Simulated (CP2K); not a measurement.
CoO:

```xyz
2
Lattice="3.0144 0.0000 0.0000 1.5072 2.6105 0.0000 1.5072 0.8702 2.4612" Properties=species:S:1:pos:R:3 pbc="T T T"
Co    0.0000    0.0000    0.0000
O     3.0144    1.7404    1.2306
```

Base run:

* Program: CP2K 2026.2
* Functional: PBE
* Dispersion: D2
* Potentials or basis: POTENTIAL_UZH Co GTH-PBE-q17, O GTH-PBE-q6; TZVP-MOLOPT-PBE-GTH basis
* Density cutoff: 11565 eV
* k mesh: 11 × 11 × 11
* Occupations: fermi-dirac, width 0.05 eV
* Spin: collinear spin, ferromagnetic start
* Starting moments: [2.0, 0.0] μB

Its results: pressure -1.0 GPa; site moments Co +2.74; O +0.26 μB.

**Question.** The run is repeated on the same cell with these changes: dispersion from D2 to rVV10. What comes out?

**Answer.** Pressure -2.7 GPa; site moments Co +2.74; O +0.26 μB.

Caveats: the basis of atomic orbitals isn't converged, which shifts pressures, moduli and gaps; a cell with one magnetic atom can't hold antiferromagnetic order, which such compounds often take.

Cost: of two timed runs behind this (inputs of 2 atoms), the shorter needed 2.2 min of wall time and the longer 3.7 min, on one thread of Arm Neoverse V2. Of these: PBE+D2 single point, 3.7 min. Launch command: `OMP_NUM_THREADS=1 cp2k.psmp -i coo_scf.inp -o coo_scf.out`. The hosts were shared with other jobs.
